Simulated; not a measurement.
**Pb under changes of volume**

One of the cells (30.323 Å³/atom); the others are scaled copies at fixed shape and fractional positions:

```
Pb
1.0
     0.00000    2.47502    2.47502
     2.47502    0.00000    2.47502
     2.47502    2.47502    0.00000
Pb
1
Direct
  0.00000 0.00000 0.00000
```

| Item | Value |
| --- | --- |
| Program | unnamed code |
| Functional | r2SCAN |
| Potentials or basis | all-electron LAPW, scalar-relativistic |
| Cutoff | 154 eV (chosen from the basis error) |
| Basis error allowed | 0.001 eV/atom |
| k mesh | 9 × 9 × 9 |
| Occupations | fermi-dirac, width 0.05 eV |
| Spin | no spin polarisation |

| volume (Å³/atom) | energy over the lowest point (meV/atom) | pressure (GPa) |
| --- | --- | --- |
| 28.503 | 35.23 | 4.8 |
| 29.110 | 19.52 | 3.4 |
| 29.716 | ? | ? |
| 30.323 | 2.40 | 1.1 |
| 30.929 | 0.00 | 0.2 |
| 31.535 | 1.08 | -0.7 |
| 32.142 | 5.12 | -1.4 |

Problem. What does the run at 29.716 Å³/atom give?

Solution. Energy over the lowest point 8.74 meV/atom; pressure 2.2 GPa.

Worked out: A Birch-Murnaghan fit of order 3 (a polynomial in V^(-2/3)) to the other rows has its minimum at 31.04 Å³/atom with B0 = V·E''(V) = 46 GPa and B' = 5.3. It gives 8.76 meV/atom at 29.716 Å³/atom, against the run's 8.74, and -dE/dV = 2.2 GPa, against 2.2.

Energies are extrapolated to zero smearing.

Timing: 7 timed runs behind this (r2SCAN single point) took 5.2 to 6 s of wall time each (median 5.5 s), on one thread of Arm Neoverse V1. Launch command: `dft run input.yaml --threads 1 --pin off --max-ram 3072MiB --backend cpu --events-out ev --progress --plain --runs-dir out`. The hosts were shared, so the times are rough. The program was a development build.
